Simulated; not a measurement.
# NaIn: do energies and stresses tell the same story?

The calculation used an electronic-structure code, DFT PBE, scalar-relativistic, plane waves, PAW.

Cutoff 420 eV; k points 10×10×10 on the computed 4-atom cell (Γ-centred); Gaussian smearing, width 0.10 eV; no spin polarisation.

Relaxed cell: Fd-3m, a = 7.462 Å, b = 7.462 Å, c = 7.462 Å, α = 90.00°, β = 90.00°, γ = 90.00°, 4 atoms in the primitive cell. Whether it is the stable form of this composition wasn't checked.

Energies at zero smearing and pressures from the stress tensor, at volumes with shape and atoms relaxed:
```csv
V (Å³/atom),E − E(first) (meV/atom),P (GPa)
22.853,0.00,3.96
23.633,-16.13,2.71
24.412,-26.65,1.66
25.191,-32.51,0.78
25.970,-34.49,0.04
26.749,-33.15,-0.59
27.528,-28.97,-1.13
28.567,-19.69,-1.71
```

Check P = −dE/dV between neighbouring volumes, and get the bulk modulus from the pressures alone.

With 1 eV/Å³ = 160.2 GPa:
```
middle V (Å³/atom)  −ΔE/ΔV (GPa) mean P (GPa)
            23.243         3.318         3.333
            24.022         2.163         2.182
            24.801         1.205         1.217
            25.580         0.407         0.408
            26.359        -0.275        -0.277
            27.139        -0.860        -0.859
            28.047        -1.432        -1.419
```

The two differ by 0.02 GPa at most. The mean of two end pressures misses the average over a step by about ΔV² P″/12, up to 0.02 GPa here; with that taken off 0.01 GPa remains. Around V = 25.970 Å³/atom, the two neighbours give B = −V ΔP/ΔV = 25.970 × 1.37 / 1.558 = 22.8 GPa, against B0 = 22.6 GPa from the Birch–Murnaghan fit of the energies.

Wall times with 4 atoms in the input, where recorded: PBE single point (8 runs), 6.6 to 51 s each; PBE cell relaxation, 34 s. They ran on one thread of Arm Neoverse V1. Launch command: `dft run input.yaml --threads 1 --pin off --max-ram 2560MiB --backend cpu --events-out ev --progress --plain --runs-dir out`. This isn't a like-for-like benchmark. The hosts were shared, so the times are rough. The program was a development build.
